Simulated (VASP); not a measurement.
Runs of VASP 6.6.1 on InTe. Symmetry: Fm-3m, No. 225, cubic system. Conventional cell: a = 6.160 Å, b = 6.160 Å, c = 6.160 Å, α = 90.00°, β = 90.00°, γ = 90.00°. Te (site symmetry m-3m) has 6 In at 3.08 Å as nearest neighbours. Around In (site symmetry m-3m) lie 6 Te at 3.08 Å. 

| task | level | potentials or basis | spin | cell | k mesh | cutoff (eV) | smearing | gap on the mesh (eV) | pressure (GPa) | relaxed volume (Å³/atom) |
| --- | --- | --- | --- | --- | --- | --- | --- | --- | --- | --- |
| band structure | PBE | VASP PAW PBE potentials, release 54 (Te, In) | off | as given | 8 × 8 × 8 | 500 | fermi-dirac 0.05 eV | - | (a) | - |
| relaxation of cell and atoms | LDA | VASP PAW LDA potentials, release 64 (Te, In_d) | off | relaxed | 8 × 8 × 8 | 600 | fermi-dirac 0.05 eV | none | 0.0 | 28.51 |
| single point | PBE | VASP PAW PBE potentials, release 64 (Te, In_d) | off | as given | 8 × 8 × 8 | 520 | gaussian 0.029 eV | none | 3.0 | - |
| relaxation of cell and atoms | PBE | VASP PAW PBE potentials, release 54 (Te, In_d) | off | relaxed | 8 × 8 × 8 | 600 | fermi-dirac 0.05 eV | none | 0.0 | 31.13 |
| relaxation of cell and atoms | PBE | VASP PAW PBE potentials, release 54 (Te, In) | off | relaxed | 8 × 8 × 8 | 580 | fermi-dirac 0.05 eV | none | 0.0 | 31.17 |
| single point | PBE | VASP PAW PBE potentials, release 64 (Te, In_d) | off | as given | 8 × 8 × 8 | 520 | gaussian 0.011 eV | none | 3.0 | - |

Estimate the missing entries.

(a) 3.1.

Caveats: spin-orbit coupling is left out, which moves the levels of the heavy elements (some runs).

A k mesh can miss the band edges, and the runs leave out spin-orbit coupling on In, Te.

A gap of «none» marks a metal or a gap under the smearing width.

The runs don't all hold the same shells in valence.

Wall time of the runs with 2 atoms in the input: PBE band structure, 13 s; PBE single point (2 runs), 11 to 15 s each; PBE cell relaxation (2 runs), 27 to 48 s each; LDA cell relaxation, 39 s. They ran on one MPI rank of Intel Xeon 6975P-C (Granite Rapids) or Intel Xeon Platinum 8488C (Sapphire Rapids). Launch command: `mpirun -np 1 vasp_std > vasp.out`. This isn't a like-for-like benchmark. The hosts were shared, so the times are rough.
